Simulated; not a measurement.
Runs of the program on GdB2. Symmetry: P6/mmm, No. 191, hexagonal system. Conventional cell: a = 3.302 Å, b = 3.302 Å, c = 3.946 Å, α = 90.00°, β = 90.00°, γ = 120.00°. Around Gd (site symmetry 6/mmm) lie 12 B at 2.74 Å. B (site symmetry -6m2) is surrounded by 3 B at 1.91 Å. The cell comes from a database or a generator and needn't be the stable form of this composition.

```tsv
task	level	U	cell	smearing	hubbard projectors	double counting	gap on the mesh (eV)	pressure (GPa)	moment (μB)	relaxed volume (Å³/atom)
relaxation of cell and atoms	LDA+U	Gd f U = 2 eV	relaxed	fermi-dirac 0.05 eV	ortho-atomic (the default)	fll (the default)	none	0.0	7.25	(a)
single point	PBEsol	-	as given	gaussian 0.1 eV	-	-	none	-4.8	7.22	-
relaxation of cell and atoms	LDA+U	Gd f U = 4 eV	relaxed	fermi-dirac 0.05 eV	ortho-atomic (the default)	fll (the default)	none	0.0	(b)	11.82
relaxation of cell and atoms	LDA+U	Gd f U = 3 eV	relaxed	fermi-dirac 0.05 eV	ortho-atomic (the default)	fll (the default)	none	0.0	7.27	11.79
relaxation of cell and atoms	LDA+U	Gd f U = 5 eV	relaxed	fermi-dirac 0.05 eV	ortho-atomic (the default)	fll (the default)	none	0.0	7.29	(c)
```

Alike in all rows: potentials or basis built-in PAW; spin collinear, ferromagnetic start; k mesh 9 × 9 × 7; cutoff (eV) 420.

**Question.** Fill in the values left out.

**Answer.** (a) 11.76; (b) 7.28; (c) 11.84.

Caveats: spin-orbit coupling is left out, which moves the levels of the heavy elements; a cell with one magnetic atom can't hold antiferromagnetic order, which such compounds often take; the PAW data sets come from PBE, with cores solved anew for the run's functional, which leaves a small shift of forces and pressure; the magnetic or orbital state may not be the lowest (some runs); the plane-wave basis is chosen anew once the cell has moved, so the energies of steps on either side of that aren't comparable (some runs); without U or exact exchange the f levels are misplaced, which can shift volumes (some runs).

A k mesh can miss the band edges, and the runs leave out spin-orbit coupling on Gd.

A gap of «none» marks a metal or a gap under the smearing width.

Not every run made on this cell is shown here.

Wall times with 3 atoms in the input: PBEsol single point, 3.5 s on 2 threads of Arm Neoverse V2; LDA+U cell relaxation (4 runs), 26 to 30 s each on 2 threads of Arm Neoverse V1. Launch command: `dft run input.yaml --threads 2 --pin off --max-ram 5632MiB --backend cpu --events-out ev --progress --plain --runs-dir out`. This isn't a like-for-like benchmark. The hosts were shared with other jobs. The program was a development build.
